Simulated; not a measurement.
KCrO2 (R-3m): spiral energies by the generalised Bloch theorem

The source of the geometry is a structure as deposited in COD; atoms and cell stay fixed.

Settings: PBE, 12×12×12 k mesh, Fermi–Dirac smearing of 0.05 eV. PAW means the program on its default frozen-core files. Site moments are integrated in spheres about the atoms.

Input of the first run:

```yaml
crystal:
  lattice:
    - [1.522125, 0.8787992785, 5.9640666667]
    - [-1.522125, 0.8787992785, 5.9640666667]
    - [0.0, -1.757598557, 5.9640666667]
  atoms:
    - { symbol: K, position: [0.0, 0.0, 0.0] }
    - { symbol: Cr, position: [0.5, 0.5, 0.5], spin: 2.4, spin_axis: [1.0, 0.0, 0.0] }
    - { symbol: O, position: [0.2241, 0.2241, 0.2241] }
    - { symbol: O, position: [0.7759, 0.7759, 0.7759] }
magnetization:
  noncollinear: true
  spin_spiral: { q: [0.0, 0.0, 0.0] }
kpoints:
  mp_grid: { grid: [12, 12, 12] }
scf:
  occupations: { method: fermi_dirac, width: 0.05 }
  lower_state_search: "off"
hamiltonian:
  xc: pbe
  pseudopotentials: { kind: paw }
output:
  eigenvalues: false
```

Command: `dft run input.yaml --threads 2 --pin off --max-ram 6144MiB --backend cpu --events-out ev --progress --plain --runs-dir out`

The input for «spiral at 0.167 of the way from Γ to L» by PAW differs from it in these lines, output keys apart:

```diff
-  spin_spiral: { q: [0.0, 0.0, 0.0] }
+  spin_spiral: { q: [0.0833333333, 0.0, 0.0] }
-  mp_grid: { grid: [12, 12, 12] }
+  mp_grid: { grid: [12, 12, 12], shift: [0.5, 0.0, 0.0] }
```

Flat spirals without spin–orbit coupling: moments start in the xy plane and turn about z by q·R from cell to cell, and their directions inside a cell are free. q runs from Γ to L = (0.500, 0.000, 0.000) in reciprocal cell vectors. Energies count from each method's run at q = 0. Each q is a vector of the k mesh, and the mesh is shifted by q/2 where needed, so that both spin components are sampled on the same points as at q = 0. In the program a GGA is taken by the program's default for non-collinear spins.

```json
{"fraction of Γ–L": "0.000", "q (1/Å)": "0.000", "ΔF PAW (meV/cell)": "0.0", "largest moment, PAW (μB)": "2.44"}
{"fraction of Γ–L": "0.167", "q (1/Å)": "0.201", "ΔF PAW (meV/cell)": "-3.4", "largest moment, PAW (μB)": "2.44"}
{"fraction of Γ–L": "0.333", "q (1/Å)": "0.401", "ΔF PAW (meV/cell)": "-11.9", "largest moment, PAW (μB)": "2.42"}
{"fraction of Γ–L": "0.500", "q (1/Å)": "0.602", "ΔF PAW (meV/cell)": "-21.5", "largest moment, PAW (μB)": "2.40"}
{"fraction of Γ–L": "0.667", "q (1/Å)": "0.803", "ΔF PAW (meV/cell)": "-28.8", "largest moment, PAW (μB)": "2.38"}
{"fraction of Γ–L": "0.833", "q (1/Å)": "1.004", "ΔF PAW (meV/cell)": "-32.8", "largest moment, PAW (μB)": "2.37"}
{"fraction of Γ–L": "1.000", "q (1/Å)": "1.204", "ΔF PAW (meV/cell)": "-33.9", "largest moment, PAW (μB)": "2.37"}
```

The lowest point lies at 1.000 of the way, 33.9 meV/cell under q = 0, so the antiferromagnetic state at the zone boundary wins along this line.

Problem. The line ends at half a reciprocal vector. Fit ΔF(f) = A₁(1 − cos πf) + A₂(1 − cos 2πf) to the PAW points, leaving out f = 0.667. What does it give?

Solution. A₁ = -17.0 and A₂ = -2.3 meV/cell, with a worst miss of 0.0 meV. At f = 0.667 the fit gives -28.8 meV against the computed -28.8. In a Heisenberg model A₁ and A₂ sum the couplings to the first and second lattice planes normal to q.

The runs typed with the search for lower states off end where their start leads. The magnetic state is the one that this cell and start allow. It needn't be the compound's measured order, which may need a larger cell or be absent.

Timing: 7 timed runs behind this (inputs of 4 atoms) needed 84 s to 5 min of wall time each (median 4.6 min), on 2 threads of Arm Neoverse V1. The hosts were shared, and the program was a development build.
